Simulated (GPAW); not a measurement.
# Pd: relaxation of cell and atoms with PBEsol+D3

Crystal: Pd.

```xyz
1
Lattice="0.0000 1.9465 1.9465 1.9465 0.0000 1.9465 1.9465 1.9465 0.0000" Properties=species:S:1:pos:R:3 pbc="T T T"
Pd    0.0000    0.0000    0.0000
```

```
Program             : GPAW 26.7.0
Task                : relaxation of cell and atoms
Functional          : PBEsol
Dispersion          : D3
Potentials or basis : PAW data sets generated in the run's folder for this functional
Cutoff              : 600 eV
Basis               : pw
k mesh              : 12 × 12 × 12
Occupations         : fermi-dirac, width 0.05 eV
Spin                : no spin polarisation
Maxiter             : 150
Optimizer           : BFGS
Fmax                : 0.02 eV/Å
Max steps           : 60
Convergence         : density=1e-05 forces=0.0001
```

```yaml
Relaxed_volume: 14.12 Å³/atom
Relaxed_cell: a = 2.713 Å, b = 2.713 Å, c = 2.713 Å, α = 60.00°, β = 60.00°, γ = 60.00°
Space_group_after_relaxing_to_0.05_Å: Fm-3m (No. 225)
Energy_gained_by_relaxing: 17.9 meV/atom
Ionic_steps: 3
Pressure_after_relaxing: 0.2 GPa
Band_gap_on_the_k_mesh: none (metal or under the smearing width)
Dispersion_energy_per_atom: -0.490 eV
```

The path:
| step | energy change (eV) | largest force (eV/Å) | pressure (GPa) | volume (Å³) |
| --- | --- | --- | --- | --- |
| 1 | 0.0000 | 0.0000 | -8.55 | 14.75 |
| 2 | -0.0170 | 0.0000 | -2.01 | 14.26 |
| 3 | -0.0179 | 0.0000 | 0.17 | 14.12 |

Final structure:
```cif
data_structure
_symmetry_space_group_name_H-M 'P 1'
_symmetry_Int_Tables_number 1
_cell_length_a 2.7130
_cell_length_b 2.7130
_cell_length_c 2.7130
_cell_angle_alpha 60.000
_cell_angle_beta 60.000
_cell_angle_gamma 60.000
_cell_volume 14.12
loop_
_atom_site_label
_atom_site_type_symbol
_atom_site_fract_x
_atom_site_fract_y
_atom_site_fract_z
_atom_site_occupancy
Pd1 Pd 0.00000 0.00000 0.00000 1
```

Levels at points of the mesh, in eV from the Fermi level:
```csv
k point,band 5,band 6,band 7,band 8,band 9,band 10,band 11,band 12
"(0.00, 0.00, 0.00)",-3.04,-3.04,-3.04,-1.30,-1.30,17.47,22.75,22.75
"(0.50, 0.50, 0.00)",-5.47,-0.02,0.34,0.34,3.27,11.20,13.69,13.69
"(0.50, 0.50, 0.50)",-3.09,-3.09,0.00,0.00,0.83,7.66,16.79,22.42
```

Run time: 18 s on 1 thread of Intel(R) Xeon(R) 6975P-C (Granite Rapids), on a shared host, peak memory 0.17 GiB.

Caveat: the real-space grid changes only in steps as the cell moves; pairwise dispersion overbinds metals, which lowers pressure and volume.
